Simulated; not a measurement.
**GaNi: properties at the relaxed cell**

One table from this session's results is given with a row withheld; the runs are named, their logs left out.

Method: DFT PBE, scalar-relativistic, plane waves, PAW.

1 further run of the same task is left out (set aside as unsound or not needed).

## The structure to begin with

It takes space group Pm-3m (No. 221, cubic). Conventional cell: a = 2.918 Å, b = 2.918 Å, c = 2.918 Å, α = 90.00°, β = 90.00°, γ = 90.00°. Ga (site symmetry m-3m) is surrounded by 8 Ni at 2.53 Å. Ni (site symmetry m-3m) has 8 Ga at 2.53 Å as nearest neighbours.

Coordinates:

```xyz
2
Lattice="2.9181 0.0000 0.0000 0.0000 2.9181 0.0000 0.0000 0.0000 2.9181" Properties=species:S:1:pos:R:3 pbc="T T T"
Ga    0.0000    0.0000    0.0000
Ni    1.4590    1.4590    1.4590
```

This cell was relaxed beforehand with the same method: volume 12.42 Å³/atom, gap on the mesh none (metal).

Set-up of the first run:

Contents of input.yaml:

```yaml
crystal:
  lattice:
    - [2.9180960568, 0.0, 0.0]
    - [0.0, 2.9180960568, 0.0]
    - [0.0, 0.0, 2.9180960568]
  atoms:
    - { symbol: Ga, position: [0.0, 0.0, 0.0] }
    - { symbol: Ni, position: [0.5, 0.5, 0.5] }
basis:
  ecutwfc: 420
kpoints:
  mp_grid: { grid: [14, 14, 14] }
  band_path:
    path:
      - [[0.0, 0.0, 0.0], [0.0, 0.5, 0.0], [0.5, 0.5, 0.0], [0.0, 0.0, 0.0], [0.5, 0.5, 0.5], [0.0, 0.5, 0.0]]
      - [[0.5, 0.5, 0.5], [0.5, 0.5, 0.0]]
    npoints: 14
hamiltonian:
  xc: pbe
scf:
  occupations: { method: gaussian, width: 0.1 }
  n_extra_bands: 6
output:
  forces: true
  stress: true
  eigenvalues: true
  populations: true
  dos: { projected: true, de: 0.02, nscf_kmesh: { grid: [21, 21, 21] } }
  bader: true
  write_density: true
  write_potential: true
  elf: true
  volumetric_format: npy
```

Started as:

```sh
dft run input.yaml --threads 1 --pin off --max-ram 2560MiB --backend cpu --events-out ev --progress --plain --runs-dir out
```

Among the steps run: Static run: bands, density of states and charges; Back to the database's cell; Volume × 0.97; The cell scaled to 1.03 of its volume; Volume × 0.94; Volume × 1.06; Point at V/V0 = 0.91; The cell scaled to 1.10 of its volume; Point at V/V0 = 0.88.

One of the session's tables, all rows but one given; the rest of the session is left out.

It belongs to the step «Fit of the equation of state». 

```
volume (Å³/atom)  energy above the lowest point (meV/atom)  pressure (GPa)
          10.933                                     109.1           26.61
          11.306                                      57.4           18.11
          11.679                                         ?               ?
          12.051                                       5.6            5.00
          12.424                                       0.0           -0.01
          12.797                                       5.1           -4.21
          13.170                                      19.2           -7.70
          13.667                                      49.1          -11.32
```

Q: Estimate the row for volume (Å³/atom) = 11.679 from the others.

Worked estimate for «energy above the lowest point (meV/atom)». A straight line through the neighbours (11.306, 57.4) and (12.051, 5.6) gives 57.4 + (5.6 − 57.4) × (11.679 − 11.306) / (12.051 − 11.306) = 31.5; a parabola fitted to 4 rows on both sides gives 23.8.

As computed: energy above the lowest point (meV/atom): 23.9; pressure (GPa): 10.98. In «energy above the lowest point (meV/atom)» the line misses by +7.6 and the parabola by -0.1.

Caveats from the session: Spin polarisation is off in the runs that give these values; a magnetic solution could lie lower.

Wall time of the runs with 2 atoms in the input, where recorded: PBE single point (9 runs), 2.6 to 27 s each; PBE cell relaxation, 18 s. They ran on one thread of Arm Neoverse V1 (where recorded). This isn't a like-for-like benchmark. Some hosts were shared, so the times are rough. The program was a development build.
